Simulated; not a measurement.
CuPd (Skaergaardite):

```xyz
2
Lattice="2.9880 0.0000 0.0000 0.0000 2.9880 0.0000 0.0000 0.0000 2.9880" Properties=species:S:1:pos:R:3 pbc="T T T"
Pd    1.4940    1.4940    1.4940
Cu    0.0000    0.0000    0.0000
```

| Property | Result |
| --- | --- |
| Program | unnamed code |
| Task | relaxation of cell and atoms |
| Functional | HSEsol |
| Potentials or basis | built-in PAW |
| Cutoff | 420 eV (not typed: the program's choice for these potentials) |
| k mesh | 5 × 5 × 5 |
| Occupations | fermi-dirac, width 0.05 eV |
| Spin | no spin polarisation |

At the start: volume 13.34 Å³/atom.

Q: Where does the relaxation end?

A: It ends after 4 steps and the volume is 13.02 Å³/atom (-2.4 %); space group Pm-3m (No. 221, to 0.05 Å).

Step by step:
```csv
step,energy change (eV),largest force (eV/Å),volume (Å³)
1,0.0000,0.0000,26.68
2,-0.0086,0.0000,26.09
3,-0.0087,0.0000,26.05
4,-0.0075,0.0000,26.05
```

Final structure:
```xyz
2
Lattice="2.9644 0.0000 0.0000 0.0000 2.9644 0.0000 0.0000 0.0000 2.9644" Properties=species:S:1:pos:R:3 pbc="T T T"
Pd    1.4822    1.4822    1.4822
Cu    0.0000    0.0000    0.0000
```

Caveat: the k mesh is coarse (spacing up to 0.42 Å⁻¹), so the values aren't converged, least of all with exact exchange; the plane-wave basis is chosen anew once the cell has moved, so the energies of steps on either side of that aren't comparable; the PAW data sets come from PBE, with cores solved anew for the run's functional, which leaves a small shift of forces and pressure.

The HSEsol cell relaxation behind this (2 atoms in its input) took 36 s (wall time) on one NVIDIA H100 GPU, with 2 threads of AMD EPYC 7R13 (Zen 3). The host was shared with other jobs. The program was a development build.
